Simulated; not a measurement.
**Mn3GeC: reading a single point**

```
CELL_PARAMETERS angstrom
0.00000 5.45129 0.00000
5.45129 0.00000 0.00000
2.72565 2.72565 -4.08745
ATOMIC_POSITIONS crystal
Ge 0.75000 0.25000 0.50000
Ge 0.25000 0.75000 0.50000
Mn 0.70000 0.20000 0.00000
Mn 0.20000 0.30000 0.00000
Mn 0.30000 0.80000 0.00000
Mn 0.80000 0.70000 0.00000
C 0.00000 0.00000 0.00000
C 0.50000 0.50000 0.00000
Mn 0.25000 0.25000 0.50000
Mn 0.75000 0.75000 0.50000
```

Method: PBE, no spin polarisation; PAW, plane waves to 420 eV, 8×8×8 Γ-centred mesh, fermi-dirac occupations (width 0.1 eV), atoms fixed.

(1) Describe some of the short contacts.

(2) What happens at the Fermi level?

(3) Is the cell too large or too small?

(4) Which atom feels the largest force, and which way?

Origin: a database entry at a rescaled volume. Caveats: no spin polarisation, so a magnetic state may lie lower; atoms or cell far from equilibrium.

Results:

(1) Mn–C at 1.97 Å: least valence density 0.75 e/Å³ and ELF 0.39 there. Ge–Mn at 2.56 Å: least valence density 0.35 e/Å³ and ELF 0.44 there. These are pseudo-fields; inside the PAW spheres they differ from the all-electron ones.

(2) It is a metal, with about 19 states/eV a cell as the mean within 0.25 eV of the Fermi level, mostly Mn d (96 %).

(3) The pressure is -23.2 GPa (compression positive), so with the atoms held at these fractions the cell would first shrink. The principal stresses -28.8, -20.3, -20.3 GPa differ, so its shape would change too.

(4) The largest is on Mn5 (and as large on other atoms): 0.45 eV/Å, components (0.32, 0.32, 0.00). It makes 101° with the line to a nearest neighbour, C7 at 1.97 Å.

Run time: the run behind this (10 atoms in its input) took 2.6 min on one thread (processor not recorded). The program was a development build.
